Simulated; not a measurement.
Input and command of a plane-wave DFT calculation:

```yaml
crystal:
  lattice:
    - [4.5146191226, 0.0, 0.0]
    - [1.1334210324, 6.2809424447, 0.0]
    - [-1.1270660301, 2.6337228919, 1.4034862295]
  atoms:
    - { symbol: Si, position: [0.6649403354, 0.6649403354, 0.3350596646] }
    - { symbol: Si, position: [0.3350596646, 0.3350596646, 0.6649403354] }
    - { symbol: Mo, position: [0.0, 0.0, 0.0] }
basis:
  ecutwfc: 420
kpoints:
  mp_grid: { grid: [8, 6, 24] }
hamiltonian:
  xc: pbesol
scf:
  occupations: { method: gaussian, width: 0.1 }
output:
  forces: true
  stress: true
  eigenvalues: true
```

```bash
dft run input.yaml --threads 2 --pin off --max-ram 5120MiB --backend cpu --events-out ev --progress --plain --runs-dir out
```

Processor: AMD EPYC 9R45 96-Core Processor (Zen 5), 2 threads, on a host shared with other jobs.

Task: Estimate time, memory and problem size.

Result: About 3 s on 2 threads of AMD EPYC 9R45 96-Core Processor (Zen 5), on a shared host, peak memory 0.63 GiB. It solves 15 bands at 580 k points (the mesh reduced by symmetry) with about 769 plane waves, in 6 SCF iterations.
